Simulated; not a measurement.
SrHI:

```
I Sr H
1.0
     4.37100    0.00000    0.00000
     0.00000    4.37100    0.00000
     0.00000    0.00000    8.45000
I Sr H
2 2 2
Direct
  0.50000 0.00000 0.30000
  0.00000 0.50000 0.70000
  0.50000 0.00000 0.80000
  0.00000 0.50000 0.20000
  0.50000 0.50000 0.00000
  0.00000 0.00000 0.00000
```

| Item | Value |
| --- | --- |
| Program | unnamed code |
| Task | single point |
| Functional | PBE |
| Potentials or basis | built-in PAW |
| Cutoff | 420 eV (not typed: the program's choice for these potentials) |
| k mesh | 6 × 6 × 3 |
| Occupations | fermi-dirac, width 0.05 eV |
| Spin | no spin polarisation |

On this cell: pressure 1.2 GPa; largest force 1.763 eV/Å; band gap on the k mesh 2.32 eV, indirect (least direct gap 2.45 eV).

The same run follows on a disturbed copy (atoms moved at random, drawn with an rms of 0.05 Å):

```
I Sr H
1.0
     4.37100    0.00000    0.00000
     0.00000    4.37100    0.00000
     0.00000    0.00000    8.45000
I Sr H
2 2 2
Direct
  0.49711 0.00910 0.29868
  0.00447 0.50953 0.70172
  0.49466 0.00191 0.80330
  0.00775 0.49724 0.20039
  0.50560 0.48399 0.99817
  0.01270 0.99331 0.00319
```

Question: What changes?

Answer: The energy moves by +1.1 meV/atom; pressure 1.4 GPa; largest force 1.778 eV/Å; band gap on the k mesh 2.35 eV, indirect (least direct gap 2.48 eV).

Forces in eV/Å, atoms in the order of the input:
```
I    0.212 -0.238  1.130
I   -0.158 -0.153 -1.112
Sr   0.176  0.105  1.729
Sr  -0.169  0.170 -1.762
H   -0.019  0.084  0.031
H   -0.042  0.032 -0.016
```

Stress tensor (GPa, compression positive):
```
 2.88 -0.02  0.31
-0.02  2.68 -0.11
 0.31 -0.11 -1.47
```

Caveats: odd divisions of the mesh miss points on the zone boundary, where band edges often lie, so the gap on the mesh can be too wide; spin-orbit coupling is left out, which moves the levels of the heavy elements; forces of over 1 eV/Å show positions far from the minimum, so gaps and moduli don't describe the material at rest (some runs).

A k mesh can miss the band edges.

Time and hardware: of two timed runs behind this (PBE single point; inputs of 6 atoms), the shorter needed 4.6 s of wall time and the longer 14 s, on 2 threads of Arm Neoverse V1. Launch command: `dft run input.yaml --threads 2 --pin off --max-ram 5120MiB --backend cpu --events-out ev --progress --plain --runs-dir out`. The hosts were shared, so the times are rough. The program was a development build.
